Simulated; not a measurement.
**Magnetic states of Sr₂MnO₄**

```yaml
crystal:
  lattice:
    - [-3.78700, 3.78700, 12.49600]
    - [1.89350, -1.89350, 6.24800]
    - [1.89350, 1.89350, -6.24800]
  atoms:
    - { symbol: Sr, position: [0.17800, 0.35600, 0.00000] }
    - { symbol: Sr, position: [0.32200, 0.64400, 0.00000] }
    - { symbol: Mn, position: [0.00000, 0.00000, 0.00000] }
    - { symbol: O, position: [0.25000, 0.00000, 0.50000] }
    - { symbol: O, position: [0.00000, 0.50000, 0.50000] }
    - { symbol: O, position: [0.07850, 0.15700, 0.00000] }
    - { symbol: O, position: [0.42150, 0.84300, 0.00000] }
    - { symbol: Sr, position: [0.67800, 0.35600, 0.00000] }
    - { symbol: Sr, position: [0.82200, 0.64400, 0.00000] }
    - { symbol: Mn, position: [0.50000, 0.00000, 0.00000] }
    - { symbol: O, position: [0.75000, 0.00000, 0.50000] }
    - { symbol: O, position: [0.50000, 0.50000, 0.50000] }
    - { symbol: O, position: [0.57850, 0.15700, 0.00000] }
    - { symbol: O, position: [0.92150, 0.84300, 0.00000] }
```

Method: PBE with U_eff = 4.0 eV on Mn d (all-electron-ortho-atomic projectors), PAW datasets, plane waves to 420 eV, 4×8×8 Γ-centred mesh, fermi-dirac occupations of width 0.050 eV. The atoms are fixed and numbered as listed; spin is collinear, without spin-orbit coupling.

The cycle has several fixed points for this cell. Moments (μB):

```tsv
state	Mn3	Mn10	other atoms together	size of the net moment a cell
A	0.00	0.00	0.00	0.00
B	2.64	2.64	-0.12	6.04
C	2.61	-2.61	0.00	0.00
```

Site moments are taken in small spheres that don't touch (radius about 0.4 of the atom's shortest bond), so those of the magnetic atoms read low, and they needn't add up to the net moment. State A was run without spin polarisation.

Which state has the lowest energy at zero smearing, and how far up are the others?

State C (antiparallel, compensated) is lowest; B (parallel moments) lies 4.7 meV above it, A (without moments) lies 409 meV above it, all counted an atom of the cell.

What does magnetism gain here?

409 meV an atom of the cell, or 2861 meV for each Mn atom, against state A, which has none. A run without spin would miss this and give wrong energies and forces. That state isn't the paramagnet, which keeps its moments, so this is no ordering energy, and a U raises it further by its penalty on part-filled orbitals.

The cell is that of a Crystallography Open Database entry, unchanged but doubled along one cell vector so that moments can oppose.

Caveats: only orders that fit this cell and collinear spins were tried, so the true order may need a larger cell or canted moments; atoms and cell are not relaxed, and each state would relax in its own way; the U is a value in common use, not computed for this crystal; the k mesh is coarse, so differences of a few meV are uncertain where a state is a metal; one start a pattern, so a lower state of the same pattern may exist.
